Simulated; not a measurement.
## NaAg2: convergence with ecutrho ratio

Input of the first run (ecutrho ratio 4); the others differ in this setting and in those tied to it:

File input.yaml:

```yaml
crystal:
  lattice:
    - [0.0, 3.9615, 3.9615]
    - [3.9615, 0.0, 3.9615]
    - [3.9615, 3.9615, 0.0]
  atoms:
    - { symbol: Ag, position: [0.125, 0.625, 0.125] }
    - { symbol: Ag, position: [0.125, 0.125, 0.625] }
    - { symbol: Ag, position: [0.625, 0.125, 0.125] }
    - { symbol: Ag, position: [0.125, 0.125, 0.125] }
    - { symbol: Na, position: [0.75, 0.75, 0.75] }
    - { symbol: Na, position: [0.5, 0.5, 0.5] }
hamiltonian:
  xc: r2scan
  pseudopotentials: { kind: paw, source: jth }
kpoints:
  mp_grid: { grid: [5, 5, 5] }
scf:
  occupations: { method: cold, width: 0.05 }
output:
  forces: true
  stress: true
  eigenvalues: true
basis:
  ecutrho_ratio: 4
```

Potentials or basis: JTH PAW.

The run is started by

```bash
$ dft run input.yaml --threads 2 --pin off --max-ram 5632MiB --backend cpu --events-out ev --progress --plain --runs-dir out
```

Hardware: 2 threads of AMD EPYC (Zen 3) (shared host).

```csv
ecutrho ratio,"energy less the tightest run, at zero smearing (meV/atom)",SCF cycles,CPU time (s),peak memory (GiB)
4,0.00,10,79,2.4
5,0.00,10,84,3
6,0.00,10,100,4
8,0.00,10,120,5.1
10,refused,-,-,-
12,refused,-,-,-
```

Against the tightest run, the energy stays within 1 meV/atom from 4 on. The tightest run that finished is the yardstick and may itself not be fully converged.
